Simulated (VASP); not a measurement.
BN:

```xyz
8
Lattice="4.4242 0.0000 0.0000 0.0000 4.4242 0.0000 0.0000 0.0000 2.5504" Properties=species:S:1:pos:R:3 pbc="T T T"
N     0.8291    0.8291    1.2752
N     3.0412    1.3830    0.0000
N     1.3830    3.0412    0.0000
N     3.5951    3.5951    1.2752
B     3.6532    0.7711    1.2752
B     2.9832    2.9832    0.0000
B     1.4410    1.4410    0.0000
B     0.7711    3.6532    1.2752
```

Measurements of this composition are mostly on another form, of space group No. 194.

| Property | Result |
| --- | --- |
| Program | VASP 6.6.1 |
| Task | single point |
| Functional | PBE |
| Potentials or basis | VASP PAW PBE potentials, release 64 (N, B) |
| Cutoff | 520 eV |
| k mesh | 6 × 6 × 10 |
| Occupations | fermi-dirac, width 0.05 eV |
| Spin | no spin polarisation |

On this cell: pressure -0.1 GPa; largest force 0.003 eV/Å; band gap on the k mesh 4.81 eV, indirect (least direct gap 5.90 eV).

The same run follows on a disturbed copy (atoms moved at random, drawn with an rms of 0.05 Å):

```
N B
1.0
     4.42422    0.00000    0.00000
     0.00000    4.42422    0.00000
     0.00000    0.00000    2.55036
N B
4 4
Direct
  0.19014 0.18747 0.50957
  0.68505 0.31889 0.00545
  0.31366 0.70613 0.99807
  0.81341 0.82083 0.49696
  0.82418 0.17127 0.51133
  0.66920 0.66880 0.98688
  0.31883 0.32317 0.01026
  0.17650 0.83270 0.50311
```

**Question.** What does the disturbed cell give?

**Answer.** The energy moves by +25.4 meV/atom; pressure 1.0 GPa; largest force 2.151 eV/Å; band gap on the k mesh 4.60 eV, indirect (least direct gap 5.70 eV).

Forces in eV/Å, atoms in the order of the input:
```
N   -0.744  0.909 -0.030
N    0.096 -0.729  0.102
N    0.097 -2.125  0.320
N   -0.353 -1.274 -0.152
B   -0.258  0.758 -0.420
B    0.719  1.566  0.686
B    0.824  0.956 -0.211
B   -0.381 -0.061 -0.296
```

Stress tensor (GPa, compression positive):
```
-0.16 -0.20  0.53
-0.20  2.49 -0.16
 0.53 -0.16  0.76
```

A k mesh can miss the band edges.

Cost: of two timed runs behind this (PBE single point; inputs of 8 atoms), the shorter took 46 s of wall time and the longer 2.4 min, on one MPI rank of AMD EPYC 9R45 (Zen 5). Launch command: `mpirun -np 1 vasp_std > vasp.out`. The hosts were shared with other jobs, which can slow a run.
